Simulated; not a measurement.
# Pressure coefficients of K$_{2}$Se

```cif
data_structure
_symmetry_space_group_name_H-M 'Fm-3m'
_symmetry_Int_Tables_number 225
_cell_length_a 7.6760
_cell_length_b 7.6760
_cell_length_c 7.6760
_cell_angle_alpha 90.000
_cell_angle_beta 90.000
_cell_angle_gamma 90.000
_cell_volume 452.28
loop_
_atom_site_label
_atom_site_type_symbol
_atom_site_symmetry_multiplicity
_atom_site_Wyckoff_symbol
_atom_site_fract_x
_atom_site_fract_y
_atom_site_fract_z
_atom_site_occupancy
K1 K 8 c 0.25000 0.75000 0.75000 1
Se1 Se 4 a 0.00000 0.00000 0.00000 1
```

The runs use the primitive cell with vectors (0.000, 3.838, 3.838), (3.838, 0.000, 3.838), (3.838, 3.838, 0.000) Å, to which the k mesh refers.

The cell is COD entry 1011376, as deposited and not checked against the literature; nothing was relaxed.

All numbers below come from DFT, LDA, all-electron LAPW, scalar-relativistic.

Settings: a Γ-centred 6×6×6 k mesh, Fermi–Dirac smearing of 0.03 eV, basis error target 1 meV/atom, no spin polarisation.

The cell is scaled evenly with fractional coordinates held. Semilocal gaps are too small, but their slopes usually carry over better; a slope of a few tenths of an eV per unit of ln V is near zero and can change sign within a few per cent of volume.

| V/V(cell) | P (GPa) | gap on the k mesh (eV) |
| --- | --- | --- |
| 0.9600 | -0.87 | 1.977 |
| 0.9800 | -1.20 | 1.936 |
| 0.9900 | -1.34 | 1.916 |
| 1.0000 | -1.48 | 1.896 |
| 1.0100 | -1.62 | 1.876 |
| 1.0200 | -1.74 | 1.857 |
| 1.0400 | -1.97 | 1.819 |
| 1.0600 | -2.17 | 1.782 |

From the rows at 0.9900 and 1.0100, what is the bulk modulus at the cell's volume?

B = −ΔP/Δln V = −[(-1.62) − (-1.34)]/0.02000 = 14.0 GPa. This is the modulus at -1.48 GPa, not at zero pressure.

What are the gap's volume deformation potential and pressure coefficient?

dEg/dln V = (1.876 − 1.916)/0.02000 = -2.00 eV, and dEg/dP = −(dEg/dln V)/B = 143 meV/GPa: pressure widens the gap.

Predict the row at V/V(cell) = 0.9400. How far is a linear estimate of P off?

P = -0.50 GPa, gap 2.020 eV. The linear estimate P(cell) − B ln(V/V(cell)) = -0.61 GPa misses by 0.11 GPa, since the modulus grows under compression.

Timing: 9 timed runs behind this (inputs of 3 atoms) took 8.3 to 20 s of wall time each (median 8.8 s), on one thread of Arm Neoverse V1 or Arm Neoverse V2. Launch command: `dft run input.yaml --threads 1 --pin off --max-ram 4096MiB --backend cpu --events-out ev --progress --plain --runs-dir out`. The hosts were shared with other jobs. The program was a development build.
